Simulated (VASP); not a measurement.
The system is LuSb.

```xyz
2
Lattice="0.0000 3.0393 3.0393 3.0393 0.0000 3.0393 3.0393 3.0393 0.0000" Properties=species:S:1:pos:R:3 pbc="T T T"
Lu    0.0000    0.0000    0.0000
Sb    3.0393    3.0393    3.0393
```

The cell is a database's computed one.

| Property | Result |
| --- | --- |
| Program | VASP 6.6.1 |
| Task | single point |
| Functional | PBE |
| Potentials or basis | VASP PAW PBE potentials, release 64 (Lu, Sb) |
| Cutoff | 520 eV |
| k mesh | 8 × 8 × 8 |
| Occupations | fermi-dirac, width 0.05 eV |
| Spin | no spin polarisation |

On this cell: pressure 0.7 GPa; largest force zero by symmetry; band gap on the k mesh none (metal or under the smearing width).

The same run follows on a disturbed copy (atoms moved at random, drawn with an rms of 0.05 Å):

```
CELL_PARAMETERS angstrom
0.00000 3.03933 3.03933
3.03933 0.00000 3.03933
3.03933 3.03933 0.00000
ATOMIC_POSITIONS crystal
Lu 0.00098 0.99468 0.00556
Sb 0.49216 0.50005 0.50935
```

Q: What changes?

A: The energy (extrapolated to zero smearing) moves by +1.4 meV/atom; pressure 0.7 GPa; largest force 0.171 eV/Å; band gap on the k mesh none (metal or under the smearing width).

Forces on the atoms (eV/Å):
```
Lu   0.142 -0.078 -0.053
Sb  -0.142  0.078  0.053
```

Timing: of two timed runs behind this (PBE single point; inputs of 2 atoms), the shorter took 68 s of wall time and the longer 7.9 min, on one MPI rank of AMD EPYC 7R43 (Zen 3). Launch command: `mpirun -np 1 vasp_std > vasp.out`. The hosts were shared, so the times are rough.
